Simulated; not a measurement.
The system is BaAs2Rh2.

```
Ba Rh As
1.0
    -2.03061    2.03061    6.53015
     2.03061   -2.03061    6.53015
     2.03061    2.03061   -6.53015
Ba Rh As
1 2 2
Cartesian
  0.0000 0.0000 0.0000
  2.0306 0.0000 3.2651
  0.0000 2.0306 3.2651
  0.0000 0.0000 8.4270
  0.0000 0.0000 4.6333
```

The cell is a database's computed one.

- Program: an electronic-structure code
- Task: relaxation of cell and atoms
- Functional: PBE
- Potentials or basis: built-in PAW
- Cutoff: 420 eV (not typed: the program's choice for these potentials)
- k mesh: 9 × 9 × 9
- Occupations: fermi-dirac, width 0.05 eV
- Spin: no spin polarisation

At the start: volume 21.54 Å³/atom.

**Question.** Where does the relaxation end?

**Answer.** It ends after 5 steps and the volume is 21.67 Å³/atom (+0.6 %); space group I4/mmm (No. 139, to 0.05 Å).

Step by step:
| step | energy change (eV) | largest force (eV/Å) | volume (Å³) |
| --- | --- | --- | --- |
| 1 | 0.0000 | 0.3745 | 107.71 |
| 2 | -0.0119 | 0.0611 | 108.26 |
| 3 | -0.0122 | 0.0006 | 108.42 |
| 4 | -0.0122 | 0.0004 | 108.33 |
| 5 | -0.0124 | 0.0003 | 108.33 |

Final structure:
```
CELL_PARAMETERS angstrom
-2.04182 2.04182 6.49639
2.04182 -2.04182 6.49639
2.04182 2.04182 -6.49639
ATOMIC_POSITIONS crystal
Ba 0.00000 0.00000 0.00000
Rh 0.25000 0.75000 0.50000
Rh 0.75000 0.25000 0.50000
As 0.64353 0.64353 0.00000
As 0.35647 0.35647 0.00000
```

Caveat: the plane-wave basis is chosen anew once the cell has moved, so the energies of steps on either side of that aren't comparable.

Run time: the PBE cell relaxation behind this (5 atoms in its input) took 22 s of wall time on 2 threads of Intel Xeon 6975P-C (Granite Rapids), with a peak memory of 0.66 GiB. Launch command: `dft run input.yaml --threads 2 --pin off --max-ram 5632MiB --backend cpu --events-out ev --progress --plain --runs-dir out`. The host was shared with other jobs. The program was a development build.
